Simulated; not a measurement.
Crystal: CsFeF3.

```
Cs Fe F
1.0
     4.31177    0.00000    0.00000
     0.00000    4.31177    0.00000
     0.00000    0.00000    4.31177
Cs Fe F
1 1 3
Cartesian
  0.0000 0.0000 0.0000
  2.1559 2.1559 2.1559
  2.1559 0.0000 2.1559
  2.1559 2.1559 0.0000
  0.0000 2.1559 2.1559
```

The cell comes from a database or a generator and needn't be the stable form of this composition.

Base run:

| Property | Result |
| --- | --- |
| Program | unnamed code |
| Functional | PBE |
| Potentials or basis | built-in PAW |
| Cutoff | 420 eV (not typed: the program's choice for these potentials) |
| k mesh | 5 × 5 × 5 |
| Occupations | fermi-dirac, width 0.05 eV |
| Spin | collinear spin, ferromagnetic start |
| Starting moments | [0.0, 1.5, 0.0, 0.0, 0.0] μB |
| Fixed moment | 1.5 μB |

Its results: pressure -4.5 GPa; site moments Cs -0.00; Fe +1.39; F -0.00 μB.

Question: The run is repeated on the same cell with these changes: fixed moment from 1.5 μB to 6 μB; moments at the start from [0.0, 1.5, 0.0, 0.0, 0.0] to [0.0, 6.0, 0.0, 0.0, 0.0]. What comes out?

Answer: Pressure 9.8 GPa; site moments Cs +0.05; Fe +4.34; F +0.25 μB.

Caveats: the total moment is fixed, so each spin has its own Fermi level; a cell with one magnetic atom can't hold antiferromagnetic order, which such compounds often take; the thresholds are loose for stress.

Of two timed runs behind this (PBE single point; inputs of 5 atoms), the shorter took 2.5 s of wall time and the longer 3.6 s, on 2 threads of Arm Neoverse V1. Launch command: `dft run input.yaml --threads 2 --pin off --max-ram 5632MiB --backend cpu --events-out ev --progress --plain --runs-dir out`. The hosts were shared, and the program was a development build.
